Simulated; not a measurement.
# ScCuO2: from the start to rest

The start is ScCuO2, a database entry, slightly rescaled. Where does it settle when we relax cell and atoms, and what is it like there?

A COD entry behind a cell of this session may itself be a prediction, so a difference from it is no test against experiment.

Program: an electronic-structure code. Level of theory: DFT, r2SCAN, with U_eff = 5.45 eV on Cu d, no spin polarisation, plane waves, PAW. These are calculated values, not measurements.

## Step 1: The cell

Symmetry: P6_3/mmc, No. 194, hexagonal system. Conventional cell: a = 3.283 Å, b = 3.283 Å, c = 11.529 Å, α = 90.00°, β = 90.00°, γ = 120.00°. Sc (site symmetry -3m) has 6 O at 2.16 Å as nearest neighbours. O (site symmetry 3m) is surrounded by 1 Cu at 1.85 Å and 3 Sc at 2.16 Å. Cu (site symmetry -6m2) has 2 O at 1.85 Å as nearest neighbours.

Coordinates:

```
Sc O Cu
1.0
     3.28258    0.00000    0.00000
    -1.64129    2.84280    0.00000
     0.00000    0.00000   11.52924
Sc O Cu
2 4 2
Direct
  0.00000 0.00000 0.00000
  0.00000 0.00000 0.50000
  0.33330 0.66670 0.08940
  0.66660 0.33330 0.58940
  0.33330 0.66670 0.41060
  0.66670 0.33340 0.91060
  0.33330 0.66670 0.25000
  0.66660 0.33330 0.75000
```

The first density is read from a saved solution for the starting cell.

## Step 2: Relaxing

File input.yaml:

```yaml
crystal:
  lattice:
    - [3.28257951, 0.0, 0.0]
    - [-1.64128976, 2.84279601, 0.0]
    - [0.0, 0.0, 11.5292428]
  atoms:
    - { symbol: Sc, position: [0.0, 0.0, 0.0] }
    - { symbol: Sc, position: [0.0, 0.0, 0.5] }
    - { symbol: O, position: [0.3333, 0.6667, 0.0894] }
    - { symbol: O, position: [0.6666, 0.3333, 0.5894] }
    - { symbol: O, position: [0.3333, 0.6667, 0.4106] }
    - { symbol: O, position: [0.6667, 0.3334, 0.9106] }
    - { symbol: Cu, position: [0.3333, 0.6667, 0.25] }
    - { symbol: Cu, position: [0.6666, 0.3333, 0.75] }
  symmetry: { tolerance: 0.0003 }
kpoints:
  mp_grid: { grid: [12, 12, 2], shift: [0, 0, 0] }
magnetization:
  spin_polarized: false
scf:
  occupations: { method: fermi_dirac }
  lower_state_search: "off"
hamiltonian:
  pseudopotentials: { kind: paw }
  xc: r2scan
  hubbard:
    projectors: all-electron-ortho-atomic
    sites: [{ species: Cu, l: d, u_eff: 5.45 }]
basis:
  ecutwfc: 500
  fft_grid_basis: typed
relax:
  max_steps: 40
  cell: { p_target: 0.0 }
output:
  forces: true
  stress: true
  eigenvalues: true
  bader: true
  populations: true
  elf: true
  write_potential: true
  volumetric_format: npy
  dos:
    e_range: [-12, 8]
    de: 0.05
    projected: { site_lists: { Cu: [Cu], O: [O], Sc: [Sc] } }
  write_density: true
checkpoint:
  read: saved_state
```

Launch:

```sh
$ dft run input.yaml --threads 2 --pin off --max-ram 2560MiB --backend cpu --events-out ev --progress --plain --runs-dir out
```

Standard output:

```text
Warning: the atoms were moved onto the symmetric positions of the space group found under crystal.symmetry.tolerance 3.0e-4 (fractional; no operation is sought that the atoms, as they stand in a round, miss by more than twice it, and no atom is moved by as much as it), and the run uses the moved positions. Before a round's move an operation carried an atom to 3.69e-4 Å from where it should land, the largest such distance. Atom 2 (counting from 0) moved farthest, by 1.90e-4 Å; the longest move in fractions of the cell, of whichever atom, is 0.24 of the tolerance, in 1 round. To run the atoms as typed, lower crystal.symmetry.tolerance until the operations that they miss are no longer found, or set crystal.symmetry.detect: false (a key that needs symmetry detection or time reversal refuses this as the deck is read). The positions used, in the order of the run's atom list: position: [2.6020852139652106e-17, 5.204170427930421e-18, 0.0]; position: [2.6020852139652106e-17, 5.204170427930421e-18, 0.5]; position: [0.33333333333333337, 0.6666666666666666, 0.0894]; position: [0.6666666666666667, 0.33333333333333337, 0.5894]; position: [0.33333333333333337, 0.6666666666666666, 0.4106]; position: [0.6666666666666667, 0.33333333333333337, 0.9106]; position: [0.33333333333333337, 0.6666666666666666, 0.25]; position: [0.6666666666666667, 0.33333333333333337, 0.75]; The lattice was moved too: crystal.lattice misses the space group found at crystal.symmetry.tolerance 3.0e-4 in a digit that the deck types, which is why this is a warning: making the lattice exact moves one of its numbers by a whole unit of that number's last typed decimal, or more. The operation that it misses by the most changes a squared length by the fraction 7.55e-7. The run uses the lattice that is a stretch of the typed one, with no rotation, onto the one that keeps every operation to a double's rounding (on a very oblique basis the stretch itself rounds by more); the deck's lattice vector that moved farthest moved by 7.13e-7 Å. To run the lattice as typed, set crystal.symmetry.tolerance under 3.51e-9, the least fraction by which an operation that the lattice misses changes a squared length (the same key also sets how far an atom may lie from its image, so lowering it can lose operations that the atoms keep only within it), or set crystal.symmetry.detect: false, as for the atoms. crystal.lattice made exact, in Å and degrees: [[3.2825787966247715, 2.8867512174511015e-9, 0.0], [-1.641289400812386, 2.842796626357829, 0.0], [0.0, 0.0, 11.5292428]]. Pasted over the deck's crystal.lattice, beside positions in fractional coordinates, it runs the same cell (given as lengths and angles, that cell in the form's own orientation, a rigid turn of the misfit's size from the one run here, for which a checkpoint.post_process_only pass over this run's state can be refused: where this run relaxes nothing, give such a pass this deck's own crystal.lattice, as typed; behind a relaxation, as crystal.lattice, the state's own cell, identity.cell in its checkpoint.json), and a matrix so pasted ends this notice, except on a very skew basis of the lattice, where the rounding of the pasted numbers themselves can read as a misfit: the cell is then moved again, and that move is told again. The lattice as run is in this notice's lattice.as_run_ang field (Run.prep()["deck_notices"] in Python, the deck_notice line of an events file, deck_notices of dft run --dry-run=json, or deck_notices in record.json in the deck's checkpoint.write directory).
Warning: RAYON_NUM_THREADS=2 ignored (pool sized by the plan → 2); use --threads N
Sc: projections on atomic orbitals take those of the free atom [Ne] 3s2 3p6 3d1 4s2, of charge +0.00 (hamiltonian.pseudopotentials.projection_atoms); the dataset's partial waves leave at most 3.7e-7 of an orbital's norm unspanned inside its sphere
O: projections on atomic orbitals take those of the free atom [He] 2s2 2p4, of charge +0.00 (hamiltonian.pseudopotentials.projection_atoms); the dataset's partial waves leave at most 1.9e-8 of an orbital's norm unspanned inside its sphere
Cu: projections on atomic orbitals take those of the free atom [Ne] 3s2 3p6 3d10 4s1, of charge +0.00 (hamiltonian.pseudopotentials.projection_atoms); the dataset's partial waves leave at most 2.0e-6 of an orbital's norm unspanned inside its sphere
Engine: dft, x86_64-unknown-linux-gnu
Pseudopotentials: kind: paw
Pseudopotential: Sc, paw, valence charge 11, recommended cutoff 500 eV (meta_gga), Sc.paw
Pseudopotential: O, paw, valence charge 6, recommended cutoff 500 eV (meta_gga), O.paw
Pseudopotential: Cu, paw, valence charge 19, recommended cutoff 500 eV (meta_gga), Cu.paw
Functional definition: r2SCAN
  parameter k0 = 0.174
  parameter k1 = 0.065
  parameter a1 = 4.9479
  exchange = r2scan_x(k0 = k0, k1 = k1, a1 = a1)
  correlation = r2scan_c
Crystal: 8 atoms, lattice volume = 107.587 Å³
Basis set: ecut = 500 eV, 2701 PW (Γ), exchange–correlation on 96×96×360 points (64 copies of the dense FFT grid, shifted against one another)
Bands: 51, of which v1, the nominal top of the filled ones, is band 42 counted from 1 (41 counted from 0)
Symmetry: 24 space group operations
Space group: P63/mmc (ITA 194), of the structure as read, at distance tolerance 1.4e-3 Å
k-points: 38 of 288
Non-local potential: Sc, projectors of the file, l = 0: 3, l = 1: 2, l = 2: 3, l = 3: 1
Non-local potential: O, projectors of the file, l = 0: 2, l = 1: 2, l = 2: 1
Non-local potential: Cu, projectors of the file, l = 0: 3, l = 1: 2, l = 2: 3, l = 3: 1
PAW form: soft (Blöchl's): semilocal exchange-correlation on the pseudo side does not see the compensation charge
PAW frozen core: Sc, regenerated for the run's functional (the file was generated under x = pbe(κ = 0.804, μ = 0.2195149727645171), c = pbe(β = 0.06672455060314922))
PAW frozen core: O, regenerated for the run's functional (the file was generated under x = pbe(κ = 0.804, μ = 0.2195149727645171), c = pbe(β = 0.06672455060314922))
PAW frozen core: Cu, regenerated for the run's functional (the file was generated under x = pbe(κ = 0.804, μ = 0.2195149727645171), c = pbe(β = 0.06672455060314922))
PAW one-centre angular grid: Sc, 590 points (default); XC on 160 Gauss nodes
PAW one-centre angular grid: O, 302 points (default); XC on 160 Gauss nodes
PAW one-centre angular grid: Cu, 590 points (default); XC on 160 Gauss nodes
Initial density: read from a saved state, or passed on in memory by an earlier SCF of this step, an earlier step, the calling program or the single point that the run made first
Initial wavefunctions: pseudopotential atomic-orbital guess
Functional: x = r2scan, c = r2scan; τ floored in thin density (d = 2e-4 eV/Å³)
iter 1 solved again at ethr=3.59e-6 eV; its pass at ethr=3.10e-3 eV (dr2=3.02e-3 eV) is discarded
SCF iter   1: F=-19826.822265 eV  HF=-19826.715961 eV  |F-HF|=1.06e-1  |Δ(HF+E_count)|=         —  Δρ=6.54e-3  dr2=2.88e-3  dr2_τ=6.03e-3  ethr=3.59e-6  ⟨swp⟩=2.1  Hψ=9881  notcnv=0
preconditioner: auto → Resta (q_TF=auto, 2.618 Å⁻¹)  ε∞=5.0  [insulator: Δε(μ)=3.399 eV  Ē_g=14.271 eV  σ=0.100 eV  W_gap=1.00  n_scr=38 (ndim 8)  ℏωp=28.6 eV  f_vac=0.039  D(μ)=0.00/eV (n_scr^D=0)  ε∞_Penn≈5.0]
SCF iter   2: F=-19826.825681 eV  HF=-19826.817631 eV  |F-HF|=8.05e-3  |Δ(HF+E_count)|=   1.02e-1  Δρ=3.48e-3  dr2=7.87e-4  dr2_τ=1.45e-3  ethr=3.43e-6  ⟨swp⟩=2.0  Hψ=4022  notcnv=0
SCF iter   3: F=-19826.825440 eV  HF=-19826.826073 eV  |F-HF|=6.33e-4  |Δ(HF+E_count)|=   8.44e-3  Δρ=9.84e-4  dr2=5.60e-4  dr2_τ=4.19e-5  ethr=9.37e-7  ⟨swp⟩=2.0  Hψ=3722  notcnv=0
SCF iter   4: F=-19826.826023 eV  HF=-19826.826019 eV  |F-HF|=4.03e-6  |Δ(HF+E_count)|=   5.36e-5  Δρ=1.33e-4  dr2=8.64e-6  dr2_τ=4.22e-6  ethr=6.67e-7  ⟨swp⟩=2.0  Hψ=3466  notcnv=0
SCF iter   5: F=-19826.826033 eV  HF=-19826.826032 eV  |F-HF|=9.53e-7  |Δ(HF+E_count)|=   1.30e-5  Δρ=4.72e-5  dr2=1.46e-6  dr2_τ=1.94e-7  ethr=1.03e-8  ⟨swp⟩=2.0  Hψ=2818  notcnv=0
SCF iter   6: F=-19826.826033 eV  HF=-19826.826033 eV  |F-HF|=1.86e-7  |Δ(HF+E_count)|=   8.64e-7  Δρ=1.83e-5  dr2=3.48e-7  dr2_τ=3.40e-8  ethr=1.74e-9  ⟨swp⟩=2.0  Hψ=2644  notcnv=0
SCF iter   7: F=-19826.826033 eV  HF=-19826.826033 eV  |F-HF|=3.33e-8  |Δ(HF+E_count)|=   2.36e-7  Δρ=6.11e-6  dr2=3.15e-8  dr2_τ=3.61e-9  ethr=1.19e-10  ⟨swp⟩=8.2  Hψ=11760  notcnv=0
SCF 1 converged in 7 iterations: F = -19826.826033 eV  dr2 = 3.15e-8
relax step   1: F+E_penalty+E_count = -19826.82603318 eV  Δ(F+E_penalty+E_count) = +0.000e0 eV  max|allowed force component| = 5.172e-1 eV/Å  Δτ_max = 0.0000 Å  P = -6.243 GPa  Ω = 107.587 Å³  (7 SCF iters, dr2 threshold 1.00e-7 eV, accepted)
Crystal: 8 atoms, lattice volume = 102.506 Å³
Basis set: ecut = 500 eV, 2555 PW (Γ), exchange–correlation on 96×96×360 points (64 copies of the dense FFT grid, shifted against one another)
Initial density: handed on by an earlier stage of this run
Initial wavefunctions: those handed on with the density
iter 1 solved again at ethr=3.82e-5 eV; its pass at ethr=3.10e-3 eV (dr2=3.21e-2 eV) is discarded
SCF iter   1: F=-19826.932263 eV  HF=-19826.783332 eV  |F-HF|=1.49e-1  |Δ(HF+E_count)|=         —  Δρ=5.52e-3  dr2=3.32e-2  dr2_τ=1.53e-1  ethr=3.82e-5  ⟨swp⟩=1.1  Hψ=8747  notcnv=0
preconditioner: auto → Resta (q_TF=auto, 2.639 Å⁻¹)  ε∞=5.1  [insulator: Δε(μ)=3.401 eV  Ē_g=14.495 eV  σ=0.100 eV  W_gap=1.00  n_scr=38 (ndim 8)  ℏωp=29.3 eV  f_vac=0.017  D(μ)=0.00/eV (n_scr^D=0)  ε∞_Penn≈5.1]
SCF iter   2: F=-19826.945484 eV  HF=-19826.962746 eV  |F-HF|=1.73e-2  |Δ(HF+E_count)|=   1.79e-1  Δρ=4.59e-3  dr2=1.71e-2  dr2_τ=1.77e-4  ethr=3.82e-5  ⟨swp⟩=2.0  Hψ=4028  notcnv=0
SCF iter   3: F=-19826.954741 eV  HF=-19826.958843 eV  |F-HF|=4.10e-3  |Δ(HF+E_count)|=   3.90e-3  Δρ=1.50e-3  dr2=5.24e-3  dr2_τ=1.23e-4  ethr=2.03e-5  ⟨swp⟩=2.0  Hψ=2930  notcnv=0
SCF iter   4: F=-19826.957601 eV  HF=-19826.957850 eV  |F-HF|=2.49e-4  |Δ(HF+E_count)|=   9.93e-4  Δρ=5.80e-4  dr2=4.96e-4  dr2_τ=2.48e-5  ethr=6.24e-6  ⟨swp⟩=2.0  Hψ=2894  notcnv=0
SCF iter   5: F=-19826.957755 eV  HF=-19826.957824 eV  |F-HF|=6.86e-5  |Δ(HF+E_count)|=   2.66e-5  Δρ=2.94e-4  dr2=1.23e-4  dr2_τ=1.30e-5  ethr=5.91e-7  ⟨swp⟩=2.0  Hψ=2769  notcnv=0
SCF iter   6: F=-19826.957808 eV  HF=-19826.957806 eV  |F-HF|=2.05e-6  |Δ(HF+E_count)|=   1.79e-5  Δρ=1.01e-4  dr2=1.03e-5  dr2_τ=7.01e-7  ethr=1.46e-7  ⟨swp⟩=2.0  Hψ=2815  notcnv=0
SCF iter   7: F=-19826.957809 eV  HF=-19826.957810 eV  |F-HF|=8.89e-7  |Δ(HF+E_count)|=   3.92e-6  Δρ=6.26e-5  dr2=2.01e-6  dr2_τ=6.21e-8  ethr=1.23e-8  ⟨swp⟩=2.0  Hψ=2707  notcnv=0
SCF iter   8: F=-19826.957810 eV  HF=-19826.957810 eV  |F-HF|=1.16e-7  |Δ(HF+E_count)|=   1.01e-7  Δρ=1.31e-5  dr2=1.44e-7  dr2_τ=4.97e-9  ethr=9.52e-10  ⟨swp⟩=10.7  Hψ=13110  notcnv=0
SCF 2 converged in 8 iterations: F = -19826.957810 eV  dr2 = 1.44e-7
relax step   2: F+E_penalty+E_count = -19826.95780981 eV  Δ(F+E_penalty+E_count) = -1.318e-1 eV  max|allowed force component| = 1.390e-1 eV/Å  Δτ_max = 0.0013 Å  P = -0.376 GPa  Ω = 102.506 Å³  energy of the carried Pulay correction = +3.445e-3 eV  (8 SCF iters, dr2 threshold 8.00e-7 eV, accepted)
Crystal: 8 atoms, lattice volume = 102.315 Å³
iter 1 solved again at ethr=3.49e-7 eV; its pass at ethr=3.10e-3 eV (dr2=2.93e-4 eV) is discarded
SCF iter   1: F=-19826.959371 eV  HF=-19826.958938 eV  |F-HF|=4.33e-4  |Δ(HF+E_count)|=         —  Δρ=7.50e-4  dr2=2.77e-4  dr2_τ=1.04e-2  ethr=3.49e-7  ⟨swp⟩=2.8  Hψ=8644  notcnv=0
preconditioner: auto → Resta (q_TF=auto, 2.640 Å⁻¹)  ε∞=5.1  [insulator: Δε(μ)=3.442 eV  Ē_g=14.549 eV  σ=0.100 eV  W_gap=1.00  n_scr=38 (ndim 8)  ℏωp=29.4 eV  f_vac=0.024  D(μ)=0.00/eV (n_scr^D=0)  ε∞_Penn≈5.1]
SCF iter   2: F=-19826.959496 eV  HF=-19826.959513 eV  |F-HF|=1.73e-5  |Δ(HF+E_count)|=   5.75e-4  Δρ=4.03e-4  dr2=9.30e-5  dr2_τ=9.16e-6  ethr=3.30e-7  ⟨swp⟩=2.0  Hψ=3180  notcnv=0
SCF iter   3: F=-19826.959525 eV  HF=-19826.959521 eV  |F-HF|=3.73e-6  |Δ(HF+E_count)|=   7.97e-6  Δρ=8.55e-5  dr2=3.79e-6  dr2_τ=1.40e-6  ethr=1.11e-7  ⟨swp⟩=2.0  Hψ=2926  notcnv=0
SCF iter   4: F=-19826.959525 eV  HF=-19826.959525 eV  |F-HF|=6.71e-8  |Δ(HF+E_count)|=   4.04e-6  Δρ=4.44e-5  dr2=1.18e-6  dr2_τ=9.13e-8  ethr=9.52e-10  ⟨swp⟩=10.0  Hψ=15234  notcnv=0
SCF iter   5: F=-19826.959524 eV  HF=-19826.959526 eV  |F-HF|=1.81e-6  |Δ(HF+E_count)|=   7.57e-7  Δρ=5.19e-5  dr2=1.41e-6  dr2_τ=2.74e-8  ethr=9.52e-10  ⟨swp⟩=9.0  Hψ=15325  notcnv=0
SCF iter   6: F=-19826.959525 eV  HF=-19826.959525 eV  |F-HF|=6.26e-9  |Δ(HF+E_count)|=   3.34e-7  Δρ=9.05e-6  dr2=4.57e-8  dr2_τ=7.41e-9  ethr=9.52e-10  ⟨swp⟩=6.0  Hψ=12522  notcnv=0
SCF 3 converged in 6 iterations: F = -19826.959525 eV  dr2 = 4.57e-8
relax step   3: F+E_penalty+E_count = -19826.95952528 eV  Δ(F+E_penalty+E_count) = -1.715e-3 eV  max|allowed force component| = 2.160e-2 eV/Å  Δτ_max = 0.0077 Å  P = +0.172 GPa  Ω = 102.315 Å³  energy of the carried Pulay correction = +3.578e-3 eV  (6 SCF iters, dr2 threshold 8.00e-7 eV, accepted)
Crystal: 8 atoms, lattice volume = 102.417 Å³
iter 1 solved again at ethr=7.18e-8 eV; its pass at ethr=3.10e-3 eV (dr2=6.03e-5 eV) is discarded
```

[end of part 1 of 2]

Cost: the run behind this (8 atoms in its input) took 80 s (wall time) on 2 threads of Intel Xeon 6975P-C (Granite Rapids), with a peak memory of 0.99 GiB. The host was shared, and the program was a development build.
